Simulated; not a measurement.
# InAs (P6_3mc): relaxation of cell and atoms with revPBE+D4

Aim: the relaxation of cell and atoms of InAs with revPBE+D4.

Program: an electronic-structure code. These are calculated values, not measurements. Logs are shortened: lines on timing, memory, paths and dates and some standing lists are left out, and cuts for length are marked.

## (1) The structure

It takes space group P6_3mc (No. 186, hexagonal). The conventional cell has a = 4.311 Å, b = 4.311 Å, c = 7.089 Å, α = 90.00°, β = 90.00°, γ = 120.00°. In (site symmetry 3m) has 4 As at 2.64 to 2.65 Å as nearest neighbours. Around As (site symmetry 3m) lie 4 In at 2.64 to 2.65 Å.

Measurements of this composition are mostly on another form, of space group No. 216.

## (2) Relaxation of cell and atoms, revPBE+D4

File input.yaml:

```yaml
crystal:
  lattice:
    - [4.3113997005, 0.0, 0.0]
    - [-2.1556998503, 3.7337816665, 0.0]
    - [0.0, 0.0, 7.08878558]
  atoms:
    - { symbol: In, position: [0.3333333333, 0.6666666667, 0.00058814] }
    - { symbol: In, position: [0.6666666667, 0.3333333333, 0.50058814] }
    - { symbol: As, position: [0.3333333333, 0.6666666667, 0.37491186] }
    - { symbol: As, position: [0.6666666667, 0.3333333333, 0.87491186] }
hamiltonian:
  xc: revpbe
  pseudopotentials: { kind: paw }
  dispersion: d4
kpoints:
  mp_grid: { grid: [7, 7, 4] }
scf:
  occupations: { method: fermi_dirac, width: 0.05 }
output:
  forces: true
  stress: true
relax:
  f_tol: 0.01
  max_steps: 40
  cell: { stress_tol: 0.05 }
```

Potentials or basis: built-in PAW.

On the command line:

```
dft run input.yaml --threads 2 --pin off --max-ram 5632MiB --backend cpu --events-out ev --progress --plain --runs-dir out
```

Log:

```text
Warning: RAYON_NUM_THREADS=2 ignored (pool sized by the plan → 2); use --threads N
Engine: dft, x86_64-unknown-linux-gnu
Pseudopotentials: kind: paw
Pseudopotential: In, paw, valence charge 13, recommended cutoff 420 eV (normal), In.paw
Pseudopotential: As, paw, valence charge 15, recommended cutoff 420 eV (normal), As.paw
Functional definition: revPBE
  parameter kappa = 1.245
  parameter beta = 0.06672455060314922
  exchange = pbe_x(kappa = kappa, mu = beta*pi^2/3)
  correlation = pbe_c(beta = beta)
Crystal: 4 atoms, lattice volume = 114.114 Å³
Basis set: ecut = 420 eV, 2237 PW (Γ), exchange–correlation on 60×60×96 points (8 copies of the dense FFT grid, shifted against one another)
Bands: 34, of which v1, the nominal top of the filled ones, is band 28 counted from 1 (27 counted from 0)
Symmetry: 12 space group operations
Space group: P63mc (ITA 186), of the structure as read, at distance tolerance 4.9e-5 Å
k-points: 24 of 196 (time reversal used)
Non-local potential: In, projectors of the file, l = 0: 2, l = 1: 2, l = 2: 2, l = 3: 2
Non-local potential: As, projectors of the file, l = 0: 2, l = 1: 2, l = 2: 3, l = 3: 1
PAW form: soft (Blöchl's): semilocal exchange-correlation on the pseudo side does not see the compensation charge
PAW frozen core: In, regenerated for the run's functional, and the local potential with it (the file was generated under x = pbe(κ = 0.804, μ = 0.2195149727645171), c = pbe(β = 0.06672455060314922))
PAW frozen core: As, regenerated for the run's functional, and the local potential with it (the file was generated under x = pbe(κ = 0.804, μ = 0.2195149727645171), c = pbe(β = 0.06672455060314922))
PAW one-centre angular grid: In, 590 points (default); XC on 64 Gauss nodes
PAW one-centre angular grid: As, 590 points (default); XC on 64 Gauss nodes
Initial density: superposition of atomic densities (neutral atoms: chi_scale 0, normalization atom), corrected by the library's trained network
Initial wavefunctions: pseudopotential atomic-orbital guess
Functional: x = revpbe(κ = 1.245, μ = 0.2195149727645171), c = pbe(β = 0.06672455060314922)
SCF iter   1: F=—  HF=-20931.320295 eV  |F-HF|=—  |Δ(HF+E_count)|=         —  Δρ=2.66e-3  dr2=9.53e-3  ethr=1.77e-3  ⟨swp⟩=6.3  Hψ=3297  notcnv=0
preconditioner: auto → Resta (q_TF=auto, 2.423 Å⁻¹)  ε∞=3.2  [insulator: Δε(μ)=0.719 eV  Ē_g=13.962 eV  σ=0.050 eV  W_gap=0.62  n_scr=22 (ndim 8)  ℏωp=20.9 eV  f_vac=0.106  D(μ)=0.14/eV (n_scr^D=0)  ε∞_Penn≈3.2]
SCF iter   2: F=—  HF=-20931.315227 eV  |F-HF|=—  |Δ(HF+E_count)|=   5.07e-3  Δρ=7.47e-4  dr2=9.12e-4  ethr=1.70e-5  ⟨swp⟩=2.1  Hψ=1500  notcnv=0  defer=2
SCF iter   3: F=—  HF=-20931.315132 eV  |F-HF|=—  |Δ(HF+E_count)|=   9.51e-5  Δρ=2.98e-4  dr2=1.45e-4  ethr=1.63e-6  ⟨swp⟩=2.0  Hψ=940  notcnv=0  defer=2
SCF iter   4: F=—  HF=-20931.315177 eV  |F-HF|=—  |Δ(HF+E_count)|=   4.57e-5  Δρ=1.09e-4  dr2=1.82e-5  ethr=2.59e-7  ⟨swp⟩=2.0  Hψ=1454  notcnv=0  defer=2
SCF iter   5: F=—  HF=-20931.315190 eV  |F-HF|=—  |Δ(HF+E_count)|=   1.28e-5  Δρ=4.76e-5  dr2=4.69e-6  ethr=3.26e-8  ⟨swp⟩=2.0  Hψ=1459  notcnv=0  defer=2
SCF iter   6: F=—  HF=-20931.315197 eV  |F-HF|=—  |Δ(HF+E_count)|=   7.09e-6  Δρ=1.41e-5  dr2=2.87e-7  ethr=8.37e-9  ⟨swp⟩=2.0  Hψ=979  notcnv=0  defer=2
SCF iter   7: F=-20931.315198 eV  HF=-20931.315198 eV  |F-HF|=3.50e-9  |Δ(HF+E_count)|=   8.53e-7  Δρ=3.50e-6  dr2=1.13e-8  ethr=1.79e-10  ⟨swp⟩=5.0  Hψ=2810  notcnv=0
SCF 1 converged in 7 iterations: F = -20931.315198 eV  dr2 = 1.13e-8
relax step   1: F+E_penalty+E_count = -20931.31519823 eV  Δ(F+E_penalty+E_count) = +0.000e0 eV  max|allowed force component| = 1.617e-2 eV/Å  Δτ_max = 0.0000 Å  P = -0.158 GPa  Ω = 114.114 Å³  (7 SCF iters, dr2 threshold 1.00e-7 eV, accepted)
Crystal: 4 atoms, lattice volume = 113.612 Å³
Initial density: handed on by an earlier stage of this run
Initial wavefunctions: those handed on with the density
iter 1 solved again at ethr=1.25e-7 eV; its pass at ethr=3.10e-3 eV (dr2=6.98e-5 eV) is discarded
SCF iter   1: F=—  HF=-20931.315486 eV  |F-HF|=—  |Δ(HF+E_count)|=         —  Δρ=2.46e-4  dr2=5.36e-5  ethr=1.25e-7  ⟨swp⟩=3.0  Hψ=3950  notcnv=0
preconditioner: auto → Resta (q_TF=auto, 2.425 Å⁻¹)  ε∞=3.2  [insulator: Δε(μ)=0.768 eV  Ē_g=13.947 eV  σ=0.050 eV  W_gap=0.61  n_scr=22 (ndim 8)  ℏωp=20.9 eV  f_vac=0.102  D(μ)=0.14/eV (n_scr^D=0)  ε∞_Penn≈3.2]
SCF iter   2: F=—  HF=-20931.315479 eV  |F-HF|=—  |Δ(HF+E_count)|=   7.03e-6  Δρ=1.24e-4  dr2=1.62e-5  ethr=9.56e-8  ⟨swp⟩=2.0  Hψ=1248  notcnv=0
SCF iter   3: F=—  HF=-20931.315480 eV  |F-HF|=—  |Δ(HF+E_count)|=   1.28e-6  Δρ=2.41e-5  dr2=1.12e-6  ethr=2.90e-8  ⟨swp⟩=2.9  Hψ=1477  notcnv=0
SCF iter   4: F=—  HF=-20931.315481 eV  |F-HF|=—  |Δ(HF+E_count)|=   8.24e-7  Δρ=9.54e-6  dr2=1.73e-7  ethr=2.00e-9  ⟨swp⟩=2.0  Hψ=1489  notcnv=0
SCF iter   5: F=-20931.315481 eV  HF=-20931.315481 eV  |F-HF|=9.55e-8  |Δ(HF+E_count)|=   2.59e-7  Δρ=4.51e-6  dr2=3.40e-8  ethr=1.37e-10  ⟨swp⟩=4.3  Hψ=2882  notcnv=0
SCF 2 converged in 5 iterations: F = -20931.315481 eV  dr2 = 3.40e-8
relax step   2: F+E_penalty+E_count = -20931.31548107 eV  Δ(F+E_penalty+E_count) = -2.828e-4 eV  max|allowed force component| = 9.873e-3 eV/Å  Δτ_max = 0.0026 Å  P = +0.073 GPa  Ω = 113.612 Å³  energy of the carried Pulay correction = +1.115e-4 eV  (5 SCF iters, dr2 threshold 7.68e-8 eV, accepted)
Crystal: 4 atoms, lattice volume = 113.770 Å³
iter 1 solved again at ethr=1.24e-8 eV; its pass at ethr=3.10e-3 eV (dr2=6.96e-6 eV) is discarded
SCF iter   1: F=—  HF=-20931.315497 eV  |F-HF|=—  |Δ(HF+E_count)|=         —  Δρ=8.41e-5  dr2=5.65e-6  ethr=1.24e-8  ⟨swp⟩=2.9  Hψ=3911  notcnv=0
preconditioner: auto → Resta (q_TF=auto, 2.424 Å⁻¹)  ε∞=3.2  [insulator: Δε(μ)=0.760 eV  Ē_g=13.942 eV  σ=0.050 eV  W_gap=0.61  n_scr=22 (ndim 8)  ℏωp=20.9 eV  f_vac=0.102  D(μ)=0.14/eV (n_scr^D=0)  ε∞_Penn≈3.2]
SCF iter   2: F=—  HF=-20931.315497 eV  |F-HF|=—  |Δ(HF+E_count)|=   8.32e-7  Δρ=4.17e-5  dr2=1.60e-6  ethr=1.01e-8  ⟨swp⟩=2.0  Hψ=1249  notcnv=0
SCF iter   3: F=—  HF=-20931.315496 eV  |F-HF|=—  |Δ(HF+E_count)|=   4.14e-8  Δρ=7.65e-6  dr2=9.76e-8  ethr=2.86e-9  ⟨swp⟩=3.0  Hψ=1524  notcnv=0
SCF iter   4: F=-20931.315497 eV  HF=-20931.315497 eV  |F-HF|=7.95e-9  |Δ(HF+E_count)|=   4.36e-8  Δρ=2.66e-6  dr2=1.29e-8  ethr=3.93e-11  ⟨swp⟩=4.5  Hψ=2936  notcnv=0
SCF 3 converged in 4 iterations: F = -20931.315497 eV  dr2 = 1.29e-8
relax step   3: F+E_penalty+E_count = -20931.31549655 eV  Δ(F+E_penalty+E_count) = -1.548e-5 eV  max|allowed force component| = 2.458e-5 eV/Å  Δτ_max = 0.0009 Å  P = -0.001 GPa  Ω = 113.770 Å³  energy of the carried Pulay correction = +7.627e-5 eV  (4 SCF iters, dr2 threshold 2.20e-8 eV, accepted)
Initial wavefunctions: pseudopotential atomic-orbital guess (no wavefunctions were taken with the density)
iter 1 solved again at ethr=4.44e-7 eV; its pass at ethr=3.10e-3 eV (dr2=2.49e-4 eV) is discarded
SCF iter   1: F=—  HF=-20931.315424 eV  |F-HF|=—  |Δ(HF+E_count)|=         —  Δρ=4.55e-6  dr2=1.46e-8  ethr=4.44e-7  ⟨swp⟩=2.8  Hψ=5030  notcnv=0
eigensolver tolerance schedule: the retry pair's looser diagonalisation over-reported the residual by 16971.57 of it (diagonalisation noise at an unbounded share of the residual, at the tolerance the schedule requests for it); recorded, not acted on — ethr = c·dr2/N_el stays at c = 1.0e-1
SCF iter   2: F=—  HF=-20931.315424 eV  |F-HF|=—  |Δ(HF+E_count)|=   5.66e-7  Δρ=3.26e-6  dr2=8.25e-9  ethr=2.62e-11  ⟨swp⟩=3.0  Hψ=1915  notcnv=0
SCF iter   3: F=—  HF=-20931.315424 eV  |F-HF|=—  |Δ(HF+E_count)|=   7.29e-9  Δρ=1.55e-6  dr2=3.37e-9  ethr=1.47e-11  ⟨swp⟩=3.0  Hψ=1310  notcnv=0
SCF iter   4: F=—  HF=-20931.315424 eV  |F-HF|=—  |Δ(HF+E_count)|=   6.37e-9  Δρ=4.04e-7  dr2=3.41e-10  ethr=6.01e-12  ⟨swp⟩=2.0  Hψ=1009  notcnv=0
SCF iter   5: F=-20931.315424 eV  HF=-20931.315424 eV  |F-HF|=1.24e-10  |Δ(HF+E_count)|=   1.05e-9  Δρ=1.48e-7  dr2=2.90e-11  ethr=1.00e-12  ⟨swp⟩=3.0  Hψ=3050  notcnv=0
SCF 4 converged in 5 iterations: F = -20931.315424 eV  dr2 = 2.90e-11
relax step   4: F+E_penalty+E_count = -20931.31542362 eV  Δ(F+E_penalty+E_count) = +7.293e-5 eV  max|allowed force component| = 1.843e-5 eV/Å  Δτ_max = 0.0000 Å  P = -0.001 GPa  Ω = 113.770 Å³  stress off target by 1.06e-3 GPa  SCF on the basis re-selected at this cell (its energy is not comparable with the rows above)  (5 SCF iters)
basis re-selected at this cell: Δ(F+E_penalty+E_count) = +7.293e-5 eV, ΔP = +0.000 GPa vs the last step (what re-selecting the basis moved, of the pressure what is left beyond the Pulay correction that the steps carried, after the strain that the cell walked since its last selection, with what the two solves' SCF thresholds leave and, on support functions, any second-order correction that the steps lacked; it is no measure of the basis error at this ecutwfc). This SCF's stress stands 1.06e-3 GPa from its target on what of the cell is left free (relax.cell.stress_tol is 5.00e-2 GPa) and its largest allowed force component is 1.84e-5 eV/Å (relax.f_tol is 1.00e-2 eV/Å): within both
SCF converged after 5 iterations
Free energy (F): -20931.315424 eV
Harris-Foulkes:  -20931.315424 eV  (|F-HF|=1.24e-10)
Internal energy: -20931.314207 eV  (E = F + TS)
E sigma→0 (E₀):  -20931.314815 eV
Entropy (-TS):   -0.001216 eV (-0.304 meV/atom)
Fermi energy:    7.631382 eV
--- Per-component energies (eV) ---
  E_band       = -635.978731
  E_kinetic    = 692.581221
  E_local      = -6639.221307  (includes V_loc(G=0)·N_el)
  E_nonlocal   = -608.969101
  E_hartree    = 3208.817298
  E_xc         = -589.351928
  E_vxc        = -355.790160  (∫ρ·V_xc dr)
  E_paw        = -12001.156911  (= ΣΔE_a)
  E_vpaw       = -142.214116  (= ΣTr[D̂ρ^β])
  E_aug_tail   = 0.000068  (compensation charges beyond the density's cutoff)
  E_ewald      = -4991.689170
  E_disp       = -2.084393  (pairwise vdW)
  E_core_change = -0.239986  (= ΣΔE_core)
  E_smearing   = -0.001216  (= −TS)
  E_closure    = 0.000000  (closes the sum)
  Σ components = -20931.315424   (vs F -20931.315424, Δ=0.00e0)
--- Forces (eV/Å), atoms counted from 1 ---
  atom   1  In    -0.00000000     0.00000000     0.00001862
  atom   2  In     0.00000000    -0.00000000     0.00001862
  atom   3  As    -0.00000000     0.00000000    -0.00001823
  atom   4  As     0.00000000    -0.00000000    -0.00001823
  max |Σ_I F_I| component: 7.81e-7 eV/Å
--- Stress (GPa, compression-positive) ---
       -0.000635      -0.000000       0.000000
       -0.000000      -0.000635      -0.000000
        0.000000      -0.000000      -0.001057
  P = ⅓ Tr σ = -0.0008 GPa (-0.008 kbar)
--- Relaxed structure (3 steps of the walk, 3 accepted, 1 SCFs on fresh bases) ---
  F+E_penalty+E_count = -20931.31542362 eV   max|allowed force component| = 1.843e-5 eV/Å   (the final SCF, on the basis selected at the relaxed cell)
  cell:  # Å, volume = 113.7701 Å³
    - [4.3057610593624664, 2.8829732287644684e-11, -5.706342515638603e-35]
    - [-2.1528805297062004, 3.728898460019277, 9.99982164892707e-36]
    - [-9.38234479503626e-35, -3.518379298138597e-35, 7.085945546453782]
  atoms:
    - { symbol: In, position: [0.3333333333333333, 0.6666666666666666, 0.0008322269458565163] }
    - { symbol: In, position: [0.6666666666666666, 0.3333333333333333, 0.5008322269458565] }
    - { symbol: As, position: [0.3333333333333333, 0.6666666666666666, 0.3746677730541435] }
    - { symbol: As, position: [0.6666666666666666, 0.3333333333333333, 0.8746677730541436] }
```

Wall time 20 s (2 threads of Intel Xeon at 2.50GHz (Skylake/Cascade Lake), shared host); peak memory 0.43 GiB.

What came out:

| Item | Value |
| --- | --- |
| Free energy | -20931.3154 eV |
| Relaxed volume | 28.44 Å³/atom |
| Relaxed cell | a = 4.306 Å, b = 4.306 Å, c = 7.086 Å, α = 90.00°, β = 90.00°, γ = 120.00° |
| Space group after relaxing (to 0.05 Å) | P6_3mc (No. 186) |
| Energy gained by relaxing | 0.1 meV/atom |
| Ionic steps | 4 |
| Pressure after relaxing | 0.0 GPa |

The path:
```tsv
step	energy change (eV)	largest force (eV/Å)	volume (Å³)
1	0.0000	0.0162	114.11
2	-0.0003	0.0099	113.61
3	-0.0003	0.0000	113.77
4	-0.0002	0.0000	113.77
```

Final structure:
```
CELL_PARAMETERS angstrom
4.30576 0.00000 0.00000
-2.15288 3.72890 0.00000
0.00000 0.00000 7.08595
ATOMIC_POSITIONS crystal
In 0.33333 0.66667 0.00083
In 0.66667 0.33333 0.50083
As 0.33333 0.66667 0.37467
As 0.66667 0.33333 0.87467
```

Caveat: the plane-wave basis is chosen anew once the cell has moved, so the energies of steps on either side of that aren't comparable; the PAW data sets come from PBE, with cores solved anew for the run's functional, which leaves a small shift of forces and pressure.
